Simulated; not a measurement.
**In2Au (Fm-3m): equation of state**

Aim: the bulk modulus of In2Au (Fm-3m) from energies at several volumes around the relaxed one.

Method: DFT r²SCAN, scalar-relativistic, plane waves, PAW.

2 further runs of the same task are left out: 2 that didn't finish. Runs told in other sessions of the task aren't counted.

## (1) The structure to begin with

It takes space group Fm-3m (No. 225, cubic). The conventional cell has a = 6.565 Å, b = 6.565 Å, c = 6.565 Å, α = 90.00°, β = 90.00°, γ = 90.00°. In (site symmetry -43m) has 4 Au at 2.84 Å in its first shell of neighbours. Around Au (site symmetry m-3m) lie 8 In at 2.84 Å.

Structure file:

```xyz
3
Lattice="0.0000 3.2824 3.2824 3.2824 0.0000 3.2824 3.2824 3.2824 0.0000" Properties=species:S:1:pos:R:3 pbc="T T T"
In    1.6412    1.6412    1.6412
In    4.9236    4.9236    4.9236
Au    0.0000    0.0000    0.0000
```

An earlier run at r²SCAN left this cell at 23.577 Å³/atom and -0.03 GPa (10×10×10 mesh).

Volume factors to run: 0.980, 1.020, 0.960, 1.040, 1.070.

## (2) Scaling the volume by 0.980

input.yaml reads:

```yaml
crystal:
  lattice:
    - [0.0, 3.2603891095, 3.2603891095]
    - [3.2603891095, 0.0, 3.2603891095]
    - [3.2603891095, 3.2603891095, 0.0]
  atoms:
    - { symbol: In, position: [0.25, 0.25, 0.25] }
    - { symbol: In, position: [0.75, 0.75, 0.75] }
    - { symbol: Au, position: [0.0, 0.0, 0.0] }
basis:
  ecutwfc: 500
  ecutrho_ratio: 4
kpoints:
  mp_grid: { grid: [10, 10, 10] }
hamiltonian:
  xc: r2scan
scf:
  occupations: { method: gaussian, width: 0.05 }
output:
  forces: true
  stress: true
  eigenvalues: true
```

Command:

```console
> dft run input.yaml --threads 4 --pin off --max-ram 7168MiB --backend cpu --events-out ev --progress --plain --runs-dir out
```

Further steps of the session: Volume × 1.020; At 0.960 of the relaxed volume; At 1.040 of the relaxed volume; Scaling the volume by 1.070.

Q: Predict the outcome of this session. Wanted: V0; B0; scatter of the fit.

**Answer**, as computed:

```
          quantity           value
                V0  23.567 Å³/atom
                B0          69 GPa
scatter of the fit  0.009 meV/atom
```

A third-order Birch–Murnaghan fit puts the minimum at 23.57 Å³/atom with a bulk modulus of 69 GPa. One per cent of compression takes about 0.69 GPa. These are values at 0 K without zero-point motion. Spin–orbit coupling is left out, though the cell holds Au; in elements this heavy it can shift levels and gaps by tenths of an eV.

Time and hardware: 6 of the runs behind this (r2SCAN single point; inputs of 3 atoms) took 3.4 to 18 s of wall time each (median 3.6 s), on 4 threads of Arm Neoverse V2. The hosts were shared with other jobs. The program was a development build.
